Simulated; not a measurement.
Structure: Mg3ZnO4 (R-3m) from a database structure, at its r2SCAN minimum. Space group R-3m (No. 166), trigonal; conventional cell a = 2.986 Å, c = 29.206 Å, 9.40 Å³ an atom. Around Mg lie 6 O at 2.09–2.11 Å; around Mg lie 6 O at 2.11 Å; around Zn lie 6 O at 2.13 Å; around O lie 6 Mg at 2.11 Å; around O lie 3 Mg at 2.09 Å and 3 Zn at 2.13 Å.

```cif
data_structure
_symmetry_space_group_name_H-M 'R-3m:H'
_symmetry_Int_Tables_number 166
_cell_length_a 2.9865
_cell_length_b 2.9865
_cell_length_c 29.2062
_cell_angle_alpha 90.000
_cell_angle_beta 90.000
_cell_angle_gamma 120.000
_cell_volume 225.59
loop_
_atom_site_label
_atom_site_type_symbol
_atom_site_symmetry_multiplicity
_atom_site_Wyckoff_symbol
_atom_site_fract_x
_atom_site_fract_y
_atom_site_fract_z
_atom_site_occupancy
Mg1 Mg 6 c 0.66667 0.33333 0.08365 1
Mg2 Mg 3 b 0.33333 0.66667 0.16667 1
Zn1 Zn 3 a 0.00000 0.00000 0.00000 1
O1 O 6 c 0.66667 0.33333 0.20815 1
O2 O 6 c 0.33333 0.66667 0.29032 1
```

The questions ask for values computed with a PAW code on this geometry. The values are computed, spin-unpolarised, and not measurements.

Question: Is there a gap with PBE, and of what kind?

Answer: PBE gives an indirect gap of 3.39 eV, from T to Γ; the least direct gap is 3.41 eV at Γ.

Question: What does r2SCAN give for the gap (10×10×10 mesh)?

Answer: r2SCAN gives an indirect gap of 4.12 eV, from T to Γ; the least direct gap is 4.14 eV at Γ. The gap differs by +0.73 eV from PBE's.

Question: What does PBE0 give for the gap (6×6×6 mesh)?

Answer: The PBE0 gap is indirect, 5.93 eV (T to Γ), below the direct gap of 5.96 eV at Γ. The gap differs by +2.54 eV from PBE's.

Question: Roughly how does the cost of the PBE0 run (6×6×6) compare with r2SCAN's (10×10×10)?

Answer: About 12 times as much (10 core-minutes against 50 core-seconds, on 4 threads of Arm Neoverse V2 (shared host)).

Question: Relaxed again with PBEsol, is the cell stable at the zone centre, and where do its optical modes lie?

Answer: The zone-centre optical frequencies run from 122 to 645 cm⁻¹, none imaginary (the rest of the zone wasn't tested). With the long-range field the highest mode reaches 675 cm⁻¹.
